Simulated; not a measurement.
Predict the output of the script below (unnamed code's Python interface).

`run_reaction.py`
```python
# -*- coding: utf-8 -*-
'''Reaction energy of SnPbO3 from SnO and PbO2, at the given cells.'''

from collections import Counter
import warnings

import dft as az
import numpy as np
from pymatgen.analysis.reaction_calculator import ComputedReaction
from pymatgen.entries.computed_entries import ComputedEntry

XC = 'pbesol'
CUTOFF = 520
KSPACING = 0.3
SMEARING = 'gaussian'
SMEARING_WIDTH = 0.01

PHASES = {
    'SnPbO3 Pm-3m': (
        [[4.127671, 0.0, 0.0], [0.0, 4.127671, 0.0], [0.0, 0.0, 4.127671]],
        [
            ('Sn', [0.5, 0.5, 0.5]),
            ('Pb', [0.0, 0.0, 0.0]),
            ('O', [0.5, 0.5, 0.0]),
            ('O', [0.5, 0.0, 0.5]),
            ('O', [0.0, 0.5, 0.5]),
        ],
    ),
    'SnO P4/nmm': (
        [[3.7986, 0.0, 0.0], [0.0, 3.7986, 0.0], [0.0, 0.0, 4.8408]],
        [
            ('Sn', [0.5, 0.0, 0.2369]),
            ('Sn', [0.0, 0.5, 0.7631]),
            ('O', [0.0, 0.0, 0.0]),
            ('O', [0.5, 0.5, 0.0]),
        ],
    ),
    'PbO2 Fm-3m': (
        [[0.0, 2.57, 2.57], [2.57, 0.0, 2.57], [2.57, 2.57, 0.0]],
        [
            ('Pb', [0.0, 0.0, 0.0]),
            ('O', [0.25, 0.25, 0.25]),
            ('O', [0.75, 0.75, 0.75]),
        ],
    ),
}


def build(vectors, sites):
    crystal = az.Crystal(lattice=az.Lattice.of(vectors))
    for symbol, position in sites:
        crystal = crystal.atom(symbol, position)
    return crystal


def compute(name, crystal):
    calc = (
        crystal.calculation()
        .functional(XC)
        .basis(CUTOFF)
        .kpoints(spacing=KSPACING)
        .occupations(SMEARING, width=SMEARING_WIDTH)
        .stress()
    )
    return calc.run(threads=1, pin='off')


def counts(outcome):
    return Counter(site.symbol for site in outcome.lattice.sites)


def volume_per_atom(outcome):
    return abs(np.linalg.det(outcome.lattice.cell_ang)) / len(outcome.lattice.sites)

warnings.simplefilter('ignore', az.DeckWarning)

phases = {name: build(*cell) for name, cell in PHASES.items()}

done = {name: compute(name, crystal) for name, crystal in phases.items()}

entry = {name: ComputedEntry(dict(counts(o)), o.report['energy_sigma0_ev']) for name, o in done.items()}
reaction = ComputedReaction([entry['SnO P4/nmm'], entry['PbO2 Fm-3m']], [entry['SnPbO3 Pm-3m']])
reaction.normalize_to(entry['SnPbO3 Pm-3m'].composition.reduced_composition)
print(reaction)
print('energy per formula unit of the product:', round(reaction.calculated_reaction_energy, 4), 'eV')
for name, o in done.items():
    print(f'  {name:18s} {volume_per_atom(o):7.3f} A^3/atom')
```

`python run_reaction.py` gives:
```text
SnO + PbO2 -> SnPbO3
energy per formula unit of the product: -2.2106 eV
  SnPbO3 Pm-3m        14.065 A^3/atom
  SnO P4/nmm          17.462 A^3/atom
  PbO2 Fm-3m          11.316 A^3/atom
```

The meshes are coarse for the metals among these phases, whose energies can be off by up to 40 meV an atom. Spin-orbit coupling, which matters for elements this heavy, is left out. The cells come from databases of deposited and of computed structures, and not all need be stable phases. The reactants and the product are the structures named, not necessarily the lowest of each compound, so sign and change of volume hang on that choice. A semilocal functional's error on such energies is often 0.05 to 0.1 eV an atom, and 0.1 to 0.3 eV against gases such as O2 or F2. Run time: 8.2 s on 1 thread of Arm Neoverse V2, on a shared host, peak memory 0.55 GiB.
